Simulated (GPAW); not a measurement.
**TbSb in GPAW: convergence with plane-wave cutoff (eV)**

Input of the first run (plane-wave cutoff (eV) 300); the others differ in this setting and in those tied to it:

Contents of run.py:

```python
from ase.dft.bandgap import bandgap
from ase.io import read, write
from ase.units import GPa
from gpaw import GPAW, PW

atoms = read('POSCAR')
atoms.set_initial_magnetic_moments([6.0, 0.0])

calc = GPAW(mode=PW(300),
            xc='LDA',
            kpts={'size': (5, 5, 5), 'gamma': True},
            occupations={'name': 'fermi-dirac', 'width': 0.05},
            nbands=32,
            convergence={'density': 1e-05, 'energy': 1e-05},
            maxiter=100,
            txt='gpaw.txt')
atoms.calc = calc
energy = atoms.get_potential_energy()
forces = atoms.get_forces()
stress = atoms.get_stress()
calc.write('gs.gpw')
write('result.traj', atoms)
print(f'Energy: {energy:.6f} eV')
print('Forces (eV/A):')
print(forces.round(4))
print('Stress (GPa):', (stress / GPa).round(3))
print('Moments:', calc.get_magnetic_moments().round(3))
print('Fermi level:', round(calc.get_fermi_level(), 4), 'eV')
print(f'Gap: {bandgap(calc)[0]:.4f} eV, direct: {bandgap(calc, direct=True)[0]:.4f} eV')
```

POSCAR

```
TbSb
1.0
    0.0000000000      3.0850000000      3.0850000000
    3.0850000000      0.0000000000      3.0850000000
    3.0850000000      3.0850000000      0.0000000000
Tb Sb
1 1
Direct
    0.5000000000      0.5000000000      0.5000000000
    0.0000000000      0.0000000000      0.0000000000
```

Potentials or basis: the program's PAW data sets (release 1.2.1) made for this functional, pw.

Command:

```console
$ OMP_NUM_THREADS=1 python run.py
```

Hardware: 1 thread of Arm Neoverse V1 (shared host).

Task: The values tried are 300, 350, 400, 500, 600, 700, 800, 1000, 1200, loosest first. From which on does the pressure stay within 0.1 GPa of the tightest run that finished?

Result: From 800 on.

```
plane-wave cutoff (eV)  energy less the tightest run, at zero smearing (meV/atom)  pressure (GPa)  SCF cycles  CPU time (s)  peak memory (GiB)
                   300                                                     454.18           -6.83          16            22               0.16
                   350                                                     274.62           -6.61          16            20               0.17
                   400                                                     138.11           -5.58          16            31               0.17
                   500                                                      24.82           -3.00          16            38               0.19
                   600                                                      13.88           -2.48          16            39                0.2
                   700                                                       7.24           -2.55          16            56               0.22
                   800                                                       2.88           -2.41          16            71               0.25
                  1000                                                       1.30           -2.41          16            68               0.29
                  1200                                                       0.00           -2.37          16           120               0.33
```

Not settled before the last step: the energy (to 1 meV/atom). The tightest run that finished is the yardstick and may itself not be fully converged.

Caveat, for the tightest run too: the k mesh is coarse; one-centre terms of the f shell are cut off; the magnetic or orbital state may not be the lowest; spin-orbit coupling is left out, which moves the levels of the heavy elements; without U or exact exchange the f levels are misplaced, which can close gaps and shift moments and volumes. The state reached can hang on the start; a lower one may exist.
